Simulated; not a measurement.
Calculated O-17 NMR of the central transition for Ba2SrP2O8

Cell: a computed structure from the Materials Project (it need not be an observed phase), atoms as given.

```cif
data_Ba2SrP2O8
_symmetry_space_group_name_H-M 'R-3m:H'
_symmetry_Int_Tables_number 166
_cell_length_a 5.6131
_cell_length_b 5.6131
_cell_length_c 21.0824
_cell_angle_alpha 90.000
_cell_angle_beta 90.000
_cell_angle_gamma 120.000
loop_
_atom_site_label
_atom_site_type_symbol
_atom_site_symmetry_multiplicity
_atom_site_Wyckoff_symbol
_atom_site_fract_x
_atom_site_fract_y
_atom_site_fract_z
Ba Ba 6 c 0.0000 0.0000 0.2086
Sr Sr 3 a 0.0000 0.0000 0.0000
P P 6 c 0.0000 0.0000 0.4039
O6 O 18 h 0.3037 0.1518 0.4288
O12 O 6 c 0.0000 0.0000 0.3307
```

One atom of each set is listed; the run and its k-mesh use a cell of 13 atoms with edges of 7.74, 7.74, 7.74 Å.

The numbers come from a DFT calculation (r2SCAN, plane waves and PAW, scalar-relativistic, 500 eV cutoff, Γ-centred 5×5×5 k-points, Fermi–Dirac smearing 0.02 eV).

O-17 has I = 5/2 and Q = -25.58 mb (Pyykkö 2018); at 18.8 T its Larmor frequency is ν₀ = 108.6 MHz. Only the quadrupole interaction is simulated: positions count from each site's isotropic chemical shift, and J coupling is left out, as are shift anisotropy and dipolar coupling, which fast spinning averages.

Task: Simulate the second-order pattern (fast magic-angle spinning, Gaussian broadening 0.2 kHz) of site O6 (1 P at 1.57 Å; also 1 Sr at 2.68 Å, 3 Ba at 2.88–2.97 Å).

Result: The calculation gives C_Q = -5.11 MHz and η = 0.18, so ν_Q = 0.767 MHz and the centre of gravity lies at -13.4 ppm (-1.46 kHz).

offset (kHz), height and a bar:
```
   -3.789          0 
   -3.672          2 #
   -3.554          6 ##
   -3.436          7 ##
   -3.319          8 ##
   -3.201          8 ##
   -3.084          8 ##
   -2.966          8 ##
   -2.848          9 ###
   -2.731          9 ###
   -2.613         11 ###
   -2.496         23 #######
   -2.378         46 ##############
   -2.261         67 ####################
   -2.143         85 ##########################
   -2.025         80 ########################
   -1.908         66 ####################
   -1.790         59 ##################
   -1.673         56 #################
   -1.555         54 ################
   -1.437         54 ################
   -1.320         56 #################
   -1.202         58 #################
   -1.085         62 ###################
   -0.967         69 #####################
   -0.850         85 #########################
   -0.732        100 ##############################
   -0.614         90 ###########################
   -0.497         70 #####################
   -0.379         43 #############
   -0.262         12 ###
   -0.144          1
```

At O6 V_zz points along its bond to P (within 1°).

At this cell the principal stresses reach 5 GPa in size with r2SCAN, which can matter for small gradients. The largest force is 0.5 eV/Å, so the atoms aren't at the calculated equilibrium and relaxing them would move these values.

Run time: a run of the calculation behind this (13 atoms in its input) took 26 s on one thread of Intel Xeon 6975P-C (Granite Rapids). Command: `dft run input.yaml --threads 1 --pin off --max-ram 2560MiB --backend cpu --events-out ev --progress --plain --runs-dir out`. The host was shared with other jobs. The program was a development build.
